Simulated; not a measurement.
Ta3Ru (Cmmm), work and stress of cleavage

All numbers below come from an electronic-structure code, DFT PBEsol, scalar-relativistic, plane waves, PAW. Cutoff 420 eV, Γ-centred 17×17×3 k-points, Gaussian smearing of 0.15 eV. Spin–orbit coupling is left out, which can shift energies with elements as heavy as these. No spin polarisation. Energies are free energies at this smearing, counted from the undisturbed cell; pressure is positive in compression.

The starting cell (relaxed at this level; with this scan's settings it stands at 0.1 GPa; it needn't be the usual structure):

```
CELL_PARAMETERS angstrom
-1.63462 2.31805 0.00000
-1.63462 -2.31805 0.00000
0.00000 0.00000 17.49154
ATOMIC_POSITIONS crystal
Ta 0.50000 0.50000 0.19768
Ta 0.50000 0.50000 0.69768
Ta 0.00000 0.00000 0.06590
Ta 0.00000 0.00000 0.56590
Ta 0.50000 0.50000 0.93412
Ta 0.50000 0.50000 0.43412
Ru 0.00000 0.00000 0.81590
Ru 0.00000 0.00000 0.31590
```

The cut lies on the cell's a–b face, a (0 0 1) plane (indices in the standard cell, whose axes needn't be the Cartesian ones shown) of area 7.58 Å², between layers 2.30 Å apart. Vector c is lengthened by d along the normal with the atoms' Cartesian places fixed: one unrelaxed cut a cell. The traction is positive where the two halves pull on each other.

| d (Å) | energy (J/m²) | traction (GPa) |
| --- | --- | --- |
| -0.30 | 0.78 | -59.6 |
| 0.00 | 0.00 | -0.2 |
| 0.25 | 0.31 | 22.3 |
| 0.50 | 1.02 | 32.9 |
| 1.00 | 2.73 | 32.4 |
| 1.50 | 4.09 | 21.6 |
| 2.00 | 4.93 | 12.4 |
| 3.00 | 5.65 | 3.6 |
| 6.00 | 5.87 | 0.0 |

Task: What are the work of separation and the cleavage stress, and do they fit the universal binding curve?

Result: The energy levels off near W ≈ 5.87 J/m² (the traction is down to 0.0 GPa), the energy of the two unrelaxed faces, 2.94 J/m² each on average. The largest sampled traction is 32.9 GPa at d = 0.50 Å, and a parabola through it and its two neighbours peaks at σ_max ≈ 36.3 GPa, d ≈ 0.74 Å. The curve E = W[1 − (1 + d/ℓ)exp(−d/ℓ)] peaks in traction at d = ℓ with σ_max = W/(eℓ); with 1 J/m² per Å = 10 GPa this W and σ_max give ℓ = 0.59 Å. A parabola through that curve at the same three d peaks at 0.67 Å, against 0.74 Å here, a fair fit. Real crystals break at far lower stress, because cracks concentrate it, and on the plane of lowest W, which needn't be this one.

The cut is rigid; relaxing the faces lowers these energies and usually the stresses.

In a metal these slopes depend on the k mesh and the smearing.

Cost: 9 runs of about 11 core-minutes in all, on Intel Xeon 6975P-C (Granite Rapids) (shared hosts).